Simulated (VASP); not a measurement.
Set up this calculation in VASP 6.6.1, as the native input.

| Item | Value |
| --- | --- |
| Task | single point |
| Functional | r2SCAN |
| Potentials or basis | VASP PAW PBE potentials, release 64 (Ta_pv, F) |
| Cutoff | 900 eV |
| k mesh | 7 × 7 × 7 |
| Occupations | gaussian, width 0.02 eV |
| Spin | no spin polarisation |
| Further INCAR settings | ADDGRID = False; ALGO = Normal; EDIFF = 1e-08; NBANDS = 24 |

The structure of TaF3 lies in POSCAR:

```
TaF3
1.0
    3.9012000000      0.0000000000      0.0000000000
    0.0000000000      3.9012000000      0.0000000000
    0.0000000000      0.0000000000      3.9012000000
Ta F
1 3
Direct
    0.0000000000      0.0000000000      0.0000000000
    0.0000000000      0.0000000000      0.5000000000
    0.0000000000      0.5000000000      0.0000000000
    0.5000000000      0.0000000000      0.0000000000
```

The input as run:

INCAR

```
PREC     = Accurate       # precision mode
ENCUT    = 900            # plane-wave cutoff, eV
EDIFF    = 1E-8           # SCF threshold, eV
ISMEAR   = 0              # smearing method
SIGMA    = 0.02           # smearing width, eV
LREAL    = F              # projectors in reciprocal space
LASPH    = T              # aspherical terms in the spheres
NELM     = 100            # most SCF steps
ALGO     = Normal         # electronic algorithm
ISIF     = 2              # what is computed and relaxed
LWAVE    = F              # write WAVECAR
LCHARG   = F              # write CHGCAR
METAGGA  = R2SCAN         # meta-GGA
LMIXTAU  = T            
NBANDS   = 24             # bands
ADDGRID  = F
```

KPOINTS

```
regular mesh
0
Gamma
  7 7 7
```

Potentials or basis: VASP PAW PBE potentials, release 64 (Ta_pv, F).

Command:

```console
$ cat potpaw_PBE.64/Ta_pv/POTCAR potpaw_PBE.64/F/POTCAR > POTCAR
$ mpirun -np 1 vasp_std > vasp.out
```

Results of the run:

```yaml
Pressure: 23.6 GPa
Band_gap_on_the_k_mesh: none (metal or under the smearing width)
```

Caveat: so large a pressure means that the cell lies far from this level's equilibrium, or that cutoff or potentials fall short; the potentials were made for another functional, which shifts forces and pressure.

It took 6.6 min on 1 thread of Intel(R) Xeon(R) Platinum 8259CL CPU @ 2.50GHz (Skylake/Cascade Lake) (shared host), peak memory 0.29 GiB.
